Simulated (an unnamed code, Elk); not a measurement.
KF (Fm-3m): several responses side by side

Conventional cell: a = 5.308 Å, b = 5.308 Å, c = 5.308 Å, α = 90.00°, β = 90.00°, γ = 90.00°. Around K (atom 1) lie 6 F at 2.65 Å. F (atom 2) has 6 K at 2.65 Å as nearest neighbours.

The unnamed code runs use the cell relaxed by PAW under their functional, Elk runs the cell as listed.

Problem. What are its gap and electron mass? (PBEsol, all-electron LAPW in the unnamed code, scalar-relativistic; a = 5.308 Å; k mesh 8×8×8, fixed occupations, basis error target 1 meV/atom)

Solution. Kohn-Sham band edges (the gap between refined extrema, the direct gap on the fine mesh): gap = 6.14 eV, least direct gap = 6.14 eV, electron conductivity mass = 0.537 mₑ, ε∞ without local fields (PAW) = 2.14.

Problem. How stiff is it? (PBEsol, all-electron LAPW in the unnamed code, scalar-relativistic; a = 5.308 Å; k mesh 8×8×8, strains of ±0.003, fixed occupations, basis error target 1 meV/atom)

Solution. Elastic moduli (Hill averages, relaxed ions; θ_D from sound speeds over directions): B = 33.0 GPa, G = 18.1 GPa, C11 = 69.4 GPa, C44 = 13.7 GPa, ν = 0.268, θ_D = 327 K.

Problem. How far does TB-mBJ open the gap? (TB-mBJ, all-electron APW+lo in Elk 11.2.3 with local patches, scalar-relativistic; a = 5.344 Å; k mesh 10×10×10, Fermi-Dirac smearing of 0.027 eV, RKmax 7.5; semilocal: LDA on 10×10×10)

Solution. Kohn-Sham gaps on a k mesh: semilocal gap = 5.80 eV, TB-mBJ gap = 10.20 eV, c = 1.53.

Keep in mind: semilocal gaps are low, and light masses and ε∞ follow the gap (band edges); TB-mBJ has no energy functional, levels alone carry meaning (TB-mBJ).

Cost: timed runs behind this (inputs of 2 atoms), wall time on one thread of Intel Xeon 6975P-C (Granite Rapids) or Intel Xeon Platinum 8488C (Sapphire Rapids): PBEsol band structure in the unnamed code (2 runs), 11 to 20 s each; PBEsol elastic-constant run in the unnamed code, 26 s. The hosts were shared, and the unnamed code was a development build.
